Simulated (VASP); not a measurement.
Write an ASE script for VASP 6.6.1 that does the following.

```yaml
Task: single point
Functional: PBE
Potentials_or_basis: VASP PAW PBE potentials, release 64 (Sc_sv, S)
Cutoff: 520 eV
k_mesh: 9 × 9 × 9
Occupations: gaussian, width 0.1 eV
Spin: no spin polarisation
Further_INCAR_settings: ALGO = Fast; EDIFF = 1.00e-07; NBANDS = 16
```

The system is ScS.

```
Sc S
1.0
     0.00000    2.58300    2.58300
     2.58300    0.00000    2.58300
     2.58300    2.58300    0.00000
Sc S
1 1
Direct
  0.50000 0.50000 0.50000
  0.00000 0.00000 0.00000
```

These files were run (other wordings do the same):

run.py

```python
from ase import Atoms
from ase.calculators.vasp import Vasp
from ase.dft.bandgap import bandgap

atoms = Atoms(
    ['Sc', 'S'],
    cell=[[0.0, 2.583, 2.583], [2.583, 0.0, 2.583], [2.583, 2.583, 0.0]],
    scaled_positions=[[0.5, 0.5, 0.5], [0.0, 0.0, 0.0]],
    pbc=True,
)
calc = Vasp(
    directory='calc',
    xc='pbe',
    pp='PBE',
    setups='materialsproject',
    prec='Accurate',
    encut=520,
    ediff=1e-07,
    ismear=0,
    sigma=0.1,
    lreal=False,
    lasph=True,
    nelm=60,
    algo='Fast',
    isif=2,
    lwave=False,
    lcharg=False,
    kpts=[9, 9, 9],
    gamma=True,
    nbands=16,
)
atoms.calc = calc

print('energy (eV):', atoms.get_potential_energy())
print('free energy (eV):', atoms.get_potential_energy(force_consistent=True))
print('forces (eV/A):')
print(atoms.get_forces())
print('stress (eV/A^3, Voigt):', atoms.get_stress())
print('Fermi level (eV):', calc.get_fermi_level())
gap, top, bottom = bandgap(calc)
print('band gap (eV):', gap, 'from (spin, k, band)', top, 'to', bottom)
```

Potentials or basis: VASP PAW PBE potentials, release 64 (Sc_sv, S).

Command:

```bash
$ python run.py
```

It gave:

```
Pressure               : 3.4 GPa
Band gap on the k mesh : none (metal or under the smearing width)
```

It took 16 s on 1 thread of Intel(R) Xeon(R) 6975P-C (Granite Rapids), with other jobs on the host, peak memory 0.16 GiB.
